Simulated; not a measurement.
# Point defect: N on a C site in SiC

Method: DFT PBE, scalar-relativistic, plane waves, PAW. Run with 420 eV cutoff, 1×1×1 k-mesh, Gaussian smearing of 0.01 eV, collinear spin in charge 0 alone.

Host crystal, relaxed:

```yaml
crystal:
  lattice:
    - [0.00000, 2.18986, 2.18986]
    - [2.18986, 0.00000, 2.18986]
    - [2.18986, 2.18986, 0.00000]
  atoms:
    - { symbol: Si, position: [0.75000, 0.75000, 0.75000] }
    - { symbol: C, position: [0.00000, 0.00000, 0.00000] }
```

Supercell of 32 atoms, rows in host cell vectors: -1 3 -1; 3 -1 -1; -1 -1 -1. Atoms relax at the host's cell from a start displaced at random by 0.06 Å near the defect, so other minima may exist. The cell is small, so energies carry finite-size errors of tenths of an eV. The zone centre alone is far too coarse a mesh for this cell, so the numbers show that error and aren't the defect's converged properties. The host's Kohn–Sham gap is 1.37 eV.

Defect: N on a C site, charge 0.

Command:

```bash
dft run input.yaml --threads 4 --pin off --max-ram 8192MiB --backend cpu --events-out ev --progress --plain --runs-dir out
```

The input:

```yaml
crystal:
  lattice:
    - [4.3797259393, -4.3797259393, 4.3797259393]
    - [-4.3797259393, 4.3797259393, 4.3797259393]
    - [-4.3797259393, -4.3797259393, -4.3797259393]
  atoms:
    - { symbol: Si, position: [0.2345149265, -0.0197066221, -0.0140205038], spin: 0.2 }
    - { symbol: Si, position: [0.5, 0.0, 0.75] }
    - { symbol: Si, position: [0.75, 0.0, 0.5] }
    - { symbol: Si, position: [0.0, 0.25, 0.0] }
    - { symbol: Si, position: [0.25, 0.25, 0.75] }
    - { symbol: Si, position: [0.0, 0.0, 0.25] }
    - { symbol: Si, position: [0.75, 0.5, 0.0] }
    - { symbol: Si, position: [0.5, 0.25, 0.5] }
    - { symbol: Si, position: [0.75, 0.25, 0.25] }
    - { symbol: Si, position: [0.0052743792, 0.5094364643, 0.7482298483], spin: 0.2 }
    - { symbol: Si, position: [0.4908116063, 0.7451250257, -0.0041985649], spin: 0.2 }
    - { symbol: Si, position: [0.25, 0.5, 0.5] }
    - { symbol: Si, position: [0.75, 0.75, 0.75] }
    - { symbol: Si, position: [0.5, 0.5, 0.25] }
    - { symbol: Si, position: [0.0, 0.75, 0.5] }
    - { symbol: Si, position: [0.2492858656, 0.7482107089, 0.2474377841], spin: 0.2 }
    - { symbol: "N", position: [0.2445226439, 0.7581765102, -0.0004329614], spin: 0.2 }
    - { symbol: C, position: [0.5, 0.75, 0.75] }
    - { symbol: C, position: [0.75, 0.75, 0.5] }
    - { symbol: C, position: [0.0, 0.0, 1.0] }
    - { symbol: C, position: [0.25, 0.0, 0.75] }
    - { symbol: C, position: [0.0, 0.75, 0.25] }
    - { symbol: C, position: [0.75, 0.25, 0.0] }
    - { symbol: C, position: [0.5, 0.0, 0.5] }
    - { symbol: C, position: [0.75, 0.0, 0.25] }
    - { symbol: C, position: [0.0, 0.25, 0.75] }
    - { symbol: C, position: [0.5, 0.5, 0.0] }
    - { symbol: C, position: [0.25, 0.25, 0.5] }
    - { symbol: C, position: [0.75, 0.5, 0.75] }
    - { symbol: C, position: [0.5, 0.25, 0.25] }
    - { symbol: C, position: [0.0, 0.5, 0.5] }
    - { symbol: C, position: [0.25, 0.5, 0.25] }
  host:
    lattice:
      - [0.0, 2.1898629697, 2.1898629697]
      - [2.1898629697, 0.0, 2.1898629697]
      - [2.1898629697, 2.1898629697, 0.0]
    atoms:
      - { symbol: Si, position: [0.75, 0.75, 0.75] }
      - { symbol: C, position: [0.0, 0.0, 0.0] }
basis:
  ecutwfc: 420
  xc_grid: 2
kpoints:
  mp_grid: { grid: [1, 1, 1], shift: [0.0, 0.0, 0.0] }
hamiltonian:
  xc: pbe
scf:
  occupations: { method: gaussian, width: 0.01 }
output:
  forces: true
  stress: false
  eigenvalues: true
  populations: true
  charged_corrections:
    defect_position: [0.25, 0.75, 0.0]
    epsilon: [[10.3879, 0.0, 0.0], [0.0, 10.3879, 0.0], [0.0, 0.0, 10.3879]]
magnetization:
  spin_polarized: true
relax:
  adjacent_minimum: "off"
  f_tol: 0.025
  max_steps: 45
```

From the output:

```
Warning: RAYON_NUM_THREADS=4 ignored (pool sized by the plan → 4); use --threads N
Crystal: 32 atoms, lattice volume = 336.048 Å³
Basis set: ecut = 420 eV, 6603 PW (Γ), exchange–correlation on 108×108×108 points (8 copies of the dense FFT grid, shifted against one another)
Bands: 97, of which v1, the nominal top of the filled ones, is band 65 counted from 1 (64 counted from 0)
Symmetry: 1 space group operations
Space group: P1 (ITA 1), of the structure as read, at distance tolerance 7.0e-5 Å
k-points: 1
relax step   1: F+E_penalty+E_count = -14324.30409589 eV  Δ(F+E_penalty+E_count) = +0.000e0 eV  max|allowed force component| = 2.673e0 eV/Å  Δτ_max = 0.0000 Å
relax step   2: F+E_penalty+E_count = -14324.79024921 eV  Δ(F+E_penalty+E_count) = -4.862e-1 eV  max|allowed force component| = 1.678e0 eV/Å  Δτ_max = 0.0686 Å
relax step   3: F+E_penalty+E_count = -14325.04695978 eV  Δ(F+E_penalty+E_count) = -2.567e-1 eV  max|allowed force component| = 5.326e-1 eV/Å  Δτ_max = 0.0773 Å
relax step   4: F+E_penalty+E_count = -14325.11573830 eV  Δ(F+E_penalty+E_count) = -6.878e-2 eV  max|allowed force component| = 2.675e-1 eV/Å  Δτ_max = 0.0536 Å
relax step   5: F+E_penalty+E_count = -14325.12786717 eV  Δ(F+E_penalty+E_count) = -1.213e-2 eV  max|allowed force component| = 1.216e-1 eV/Å  Δτ_max = 0.0221 Å
relax step   6: F+E_penalty+E_count = -14325.13401536 eV  Δ(F+E_penalty+E_count) = -6.148e-3 eV  max|allowed force component| = 5.647e-3 eV/Å  Δτ_max = 0.0071 Å
relax step   7: F+E_penalty+E_count = -14325.13401536 eV  Δ(F+E_penalty+E_count) = -2.263e-9 eV  max|allowed force component| = 5.646e-3 eV/Å  Δτ_max = 0.0000 Å
SCF converged after 2 iterations
Free energy (F): -14325.134015 eV
E sigma→0 (E₀):  -14325.134015 eV
Fermi energy:    10.313007 eV
```

The relaxation gained 0.83 eV in 7 steps. Time: 86 s on 4 threads of AMD EPYC (Zen 3) (shared host), peak memory 0.6 GiB.